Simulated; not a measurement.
# Rh: substituted relatives

What happens to the structure of Rh under Rh → Co; Rh → Ru? Each swap replaces an element on all its sites; cell and atoms are relaxed again.

Computed with an electronic-structure code (DFT r2SCAN, scalar-relativistic, plane waves, PAW, unless a step's input says otherwise).

2 further runs of the same task are left out: 2 set aside as unsound or not needed.

### 1 The structure to begin with

The structure is hexagonal, space group P6_3/mmc (No. 194). The conventional cell has a = 2.704 Å, b = 2.704 Å, c = 4.349 Å, α = 90.00°, β = 90.00°, γ = 120.00°. Rh (site symmetry -6m2) has 12 Rh at 2.68 to 2.70 Å as nearest neighbours.

As a file:

```
CELL_PARAMETERS angstrom
2.70364 0.00000 0.00000
-1.35182 2.34142 0.00000
0.00000 0.00000 4.34862
ATOMIC_POSITIONS crystal
Rh 0.66667 0.33333 0.75000
Rh 0.33333 0.66667 0.25000
```

It goes back to an entry of the Materials Project, which need not be the stable form.

This cell was relaxed beforehand with the same method: volume 13.76 Å³/atom, gap on the mesh none (metal).

### 2 Swap Rh → Co

The start of Co: fractional positions of relaxed Rh, cell scaled by 0.923, a guess from tabulated radii. Atoms that may carry a moment start with parallel spins.

### 3 A first look at the start (Co)

File input.yaml:

```yaml
crystal:
  lattice:
    - [2.4943520863, 0.0, 0.0]
    - [-1.2471760431, 2.1601722727, 0.0]
    - [0.0, 0.0, 4.0119874198]
  atoms:
    - { symbol: Co, position: [0.6666666667, 0.3333333333, 0.75], spin: 3.0 }
    - { symbol: Co, position: [0.3333333333, 0.6666666667, 0.25], spin: 3.0 }
basis:
  ecutwfc: 500
kpoints:
  mp_grid: { grid: [12, 12, 4] }
hamiltonian:
  xc: r2scan
scf:
  occupations: { method: gaussian, width: 0.1 }
  lower_state_search: "off"
output:
  forces: true
  stress: true
  eigenvalues: true
  populations: true
magnetization:
  spin_polarized: true
```

On the command line:

```sh
> dft run input.yaml --threads 1 --pin off --max-ram 2560MiB --backend cpu --events-out ev --progress --plain --runs-dir out
```

Further runs follow: relaxing cell and atoms (Co); quick check of gap, pressure and forces (Ru); a loose first relaxation (Ru); full relaxation (Ru).

What does the calculation give? Wanted: Rh → Co; Rh → Ru.

As calculated:

| quantity | value |
| --- | --- |
| Rh → Co (Co) | 10.64 Å³/atom, gap none (metal) |
| Rh → Ru (Ru) | 13.49 Å³/atom, gap none (metal) |

**Reading.** The volume per atom runs from -22.7 % (Co) to -2.0 % (Ru) against the relaxed parent. Some of these crystals carry a moment and others none. All of them are metals at this level. Other magnetic orders or occupations could lie lower; they were not searched in full. Measured lattice constant a of Co: 2.5071 Å (293.15 K; a printed reference work, data compilation). This calculation gives 2.473 Å (-1.4 %). That is the cell relaxed with r2SCAN.

**Sources of the measured values.**

A printed reference work, data compilation reports, for a bulk crystal of Co at 293.15 K: lattice constant a 2.5071 Å.

Wall times with 2 atoms in the input: r2SCAN single point (2 runs), 1.9 to 11 s each; r2SCAN cell relaxation (4 runs), 18 s to 2.4 min each. They ran on one thread of Arm Neoverse V2 or Intel Xeon Platinum 8375C (Ice Lake). The times give a sense of scale, and aren't a controlled comparison. The hosts were shared, and the program was a development build.
